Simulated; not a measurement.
**Step by step: ScCuO2, 20 steps of 2.0 fs from 500 K**

Theory: DFT, LDA, all-electron LAPW, scalar-relativistic.

Command: `dft run input.yaml --threads 2 --pin off --max-ram 6144MiB --backend cpu --events-out ev --progress --plain --runs-dir out` The run took 21 min on 2 threads of Intel(R) Xeon(R) 6975P-C (Granite Rapids) (shared host), peak memory 1.5 GiB.

```yaml
crystal:
  lattice:
    - [1.60775, 0.9282348953, 5.6963333333]
    - [-1.60775, 0.9282348953, 5.6963333333]
    - [0.0, -1.8564697906, 5.6963333333]
  atoms:
    - { symbol: Sc, position: [0.5, 0.5, 0.5] }
    - { symbol: Cu, position: [0.0, 0.0, 0.0] }
    - { symbol: O, position: [0.1052, 0.1052, 0.1052] }
    - { symbol: O, position: [0.8948, 0.8948, 0.8948] }
kpoints:
  mp_grid: { grid: [7, 7, 7] }
scf:
  occupations: { method: fermi_dirac, width: 0.08 }
hamiltonian:
  xc: lda
  pseudopotentials: { kind: all_electron, lapw: { basis_error: 0.001 } }
output:
  forces: true
  stress: true
md:
  timestep: 2.0
  n_steps: 20
  ensemble: nve
  temperature: 500
  initial_velocities: maxwell_boltzmann
  seed: 229499
```

The cell comes from COD entry 1539824, which wasn't checked; take it as a given geometry.

Each frame lists Cartesian positions (Å) and forces (eV/Å). Free energies count from the first step, -69790.9365 eV.

Step 0 (t = 0.0 fs): E = 0.0 meV, T = 500 K, conserved energy 0.0 meV

```
Sc    0.0000    0.0000    8.5445     0.000   0.000   0.000
Cu    0.0000    0.0000    0.0000     0.000   0.000   0.000
O     0.0000    0.0000    1.7978     0.000   0.000   0.685
O     0.0000    0.0000   15.2912     0.000   0.000  -0.685
```

Step 1 (t = 2.0 fs): E = +4.5 meV, T = 489 K, conserved energy +0.1 meV

```
Sc   -0.0022    0.0049    8.5461    -0.017  -0.048  -0.153
Cu    0.0042   -0.0015    0.0066    -0.027  -0.006  -0.585
O    -0.0011   -0.0035    1.7853    -0.010   0.021   0.995
O    -0.0094   -0.0045   15.2731     0.054   0.034  -0.257
```

Step 2 (t = 4.0 fs): E = +22.1 meV, T = 444 K, conserved energy +0.4 meV

```
Sc   -0.0043    0.0098    8.5476    -0.038  -0.100  -0.299
Cu    0.0083   -0.0029    0.0128    -0.056  -0.013  -1.113
O    -0.0022   -0.0069    1.7752    -0.022   0.037   1.265
O    -0.0186   -0.0089   15.2543     0.115   0.076   0.147
```

Step 3 (t = 6.0 fs): E = +48.2 meV, T = 378 K, conserved energy +0.8 meV

```
Sc   -0.0065    0.0145    8.5488    -0.060  -0.155  -0.430
Cu    0.0124   -0.0044    0.0183    -0.085  -0.020  -1.548
O    -0.0033   -0.0102    1.7682    -0.034   0.050   1.465
O    -0.0275   -0.0132   15.2358     0.179   0.124   0.513
```

Step 4 (t = 8.0 fs): E = +77.0 meV, T = 304 K, conserved energy +1.2 meV

```
Sc   -0.0088    0.0192    8.5497    -0.083  -0.214  -0.539
Cu    0.0164   -0.0059    0.0229    -0.114  -0.026  -1.863
O    -0.0045   -0.0134    1.7647    -0.048   0.062   1.565
O    -0.0360   -0.0171   15.2186     0.244   0.177   0.837
```

Step 5 (t = 10.0 fs): E = +102.8 meV, T = 238 K, conserved energy +1.4 meV

```
Sc   -0.0111    0.0236    8.5501    -0.104  -0.275  -0.618
Cu    0.0204   -0.0074    0.0264    -0.142  -0.031  -2.043
O    -0.0059   -0.0165    1.7650    -0.060   0.075   1.545
O    -0.0440   -0.0206   15.2034     0.306   0.231   1.116
```

Step 6 (t = 12.0 fs): E = +121.7 meV, T = 190 K, conserved energy +1.5 meV

```
Sc   -0.0135    0.0278    8.5500    -0.121  -0.336  -0.662
Cu    0.0243   -0.0089    0.0286    -0.169  -0.035  -2.090
O    -0.0074   -0.0194    1.7690    -0.072   0.091   1.403
O    -0.0512   -0.0236   15.1909     0.362   0.281   1.349
```

Step 7 (t = 14.0 fs): E = +132.1 meV, T = 163 K, conserved energy +1.5 meV

```
Sc   -0.0161    0.0318    8.5493    -0.132  -0.395  -0.668
Cu    0.0281   -0.0104    0.0296    -0.195  -0.039  -2.018
O    -0.0090   -0.0220    1.7764    -0.081   0.110   1.153
O    -0.0575   -0.0258   15.1817     0.409   0.324   1.534
```

Step 8 (t = 16.0 fs): E = +134.4 meV, T = 157 K, conserved energy +1.4 meV

```
Sc   -0.0187    0.0354    8.5480    -0.137  -0.447  -0.635
Cu    0.0318   -0.0120    0.0293    -0.221  -0.041  -1.856
O    -0.0109   -0.0244    1.7865    -0.086   0.133   0.823
O    -0.0628   -0.0273   15.1761     0.444   0.355   1.668
```

Step 9 (t = 18.0 fs): E = +129.9 meV, T = 168 K, conserved energy +1.3 meV

```
Sc   -0.0215    0.0386    8.5462    -0.134  -0.490  -0.563
Cu    0.0353   -0.0136    0.0279    -0.245  -0.041  -1.634
O    -0.0129   -0.0265    1.7987    -0.088   0.160   0.453
O    -0.0671   -0.0280   15.1746     0.467   0.371   1.744
```

Step 10 (t = 20.0 fs): E = +120.2 meV, T = 193 K, conserved energy +1.2 meV

```
Sc   -0.0243    0.0414    8.5439    -0.123  -0.521  -0.455
Cu    0.0387   -0.0152    0.0255    -0.268  -0.039  -1.380
O    -0.0152   -0.0282    1.8119    -0.085   0.189   0.079
O    -0.0702   -0.0277   15.1773     0.477   0.371   1.756
```

Step 11 (t = 22.0 fs): E = +106.8 meV, T = 227 K, conserved energy +1.1 meV

```
Sc   -0.0273    0.0437    8.5412    -0.106  -0.538  -0.318
Cu    0.0419   -0.0168    0.0223    -0.288  -0.035  -1.111
O    -0.0177   -0.0294    1.8254    -0.078   0.220  -0.268
O    -0.0722   -0.0265   15.1842     0.472   0.353   1.696
```

Step 12 (t = 24.0 fs): E = +91.0 meV, T = 268 K, conserved energy +1.0 meV

```
Sc   -0.0304    0.0456    8.5383    -0.084  -0.542  -0.157
Cu    0.0450   -0.0185    0.0184    -0.305  -0.028  -0.837
O    -0.0204   -0.0301    1.8382    -0.066   0.250  -0.563
O    -0.0730   -0.0245   15.1953     0.455   0.320   1.557
```

Step 13 (t = 26.0 fs): E = +74.5 meV, T = 310 K, conserved energy +0.9 meV

```
Sc   -0.0335    0.0470    8.5352    -0.059  -0.534   0.019
Cu    0.0479   -0.0202    0.0140    -0.318  -0.018  -0.557
O    -0.0232   -0.0302    1.8496    -0.049   0.277  -0.793
O    -0.0728   -0.0218   15.2100     0.426   0.275   1.331
```

Step 14 (t = 28.0 fs): E = +59.6 meV, T = 348 K, conserved energy +0.7 meV

```
Sc   -0.0367    0.0479    8.5321    -0.032  -0.515   0.200
Cu    0.0505   -0.0218    0.0092    -0.326  -0.006  -0.262
O    -0.0261   -0.0297    1.8591    -0.028   0.297  -0.952
O    -0.0715   -0.0183   15.2280     0.387   0.224   1.015
```

Step 15 (t = 30.0 fs): E = +49.5 meV, T = 374 K, conserved energy +0.5 meV

```
Sc   -0.0399    0.0485    8.5292    -0.007  -0.488   0.376
Cu    0.0530   -0.0235    0.0043    -0.328   0.007   0.058
O    -0.0292   -0.0284    1.8664    -0.004   0.310  -1.041
O    -0.0693   -0.0143   15.2485     0.339   0.171   0.607
```

Step 16 (t = 32.0 fs): E = +47.4 meV, T = 379 K, conserved energy +0.3 meV

```
Sc   -0.0431    0.0486    8.5266     0.016  -0.454   0.538
Cu    0.0553   -0.0252   -0.0005    -0.324   0.021   0.411
O    -0.0322   -0.0264    1.8711     0.021   0.312  -1.064
O    -0.0662   -0.0100   15.2704     0.287   0.120   0.115
```

Step 17 (t = 34.0 fs): E = +55.7 meV, T = 357 K, conserved energy +0.2 meV

```
Sc   -0.0463    0.0483    8.5245     0.037  -0.415   0.678
Cu    0.0574   -0.0269   -0.0052    -0.315   0.035   0.797
O    -0.0352   -0.0236    1.8732     0.048   0.303  -1.032
O    -0.0625   -0.0053   15.2925     0.231   0.076  -0.444
```

Step 18 (t = 36.0 fs): E = +74.7 meV, T = 308 K, conserved energy +0.4 meV

```
Sc   -0.0495    0.0476    8.5229     0.054  -0.373   0.787
Cu    0.0593   -0.0285   -0.0093    -0.301   0.048   1.203
O    -0.0380   -0.0201    1.8729     0.073   0.284  -0.953
O    -0.0582   -0.0004   15.3136     0.175   0.042  -1.037
```

Step 19 (t = 38.0 fs): E = +101.1 meV, T = 242 K, conserved energy +0.8 meV

```
Sc   -0.0526    0.0466    8.5221     0.068  -0.329   0.860
Cu    0.0610   -0.0301   -0.0127    -0.285   0.059   1.594
O    -0.0407   -0.0159    1.8702     0.095   0.254  -0.840
O    -0.0535    0.0046   15.3322     0.122   0.016  -1.614
```

Step 20 (t = 40.0 fs): E = +128.2 meV, T = 173 K, conserved energy +1.4 meV

```
Sc   -0.0557    0.0454    8.5220     0.080  -0.284   0.893
Cu    0.0625   -0.0317   -0.0151    -0.271   0.069   1.920
O    -0.0432   -0.0110    1.8656     0.115   0.216  -0.701
O    -0.0485    0.0096   15.3469     0.076  -0.001  -2.111
```

(1) What is the mean temperature over the last 11 frames?

## Answers

(1) 289 K; so short a run of so small a cell isn't equilibrated.
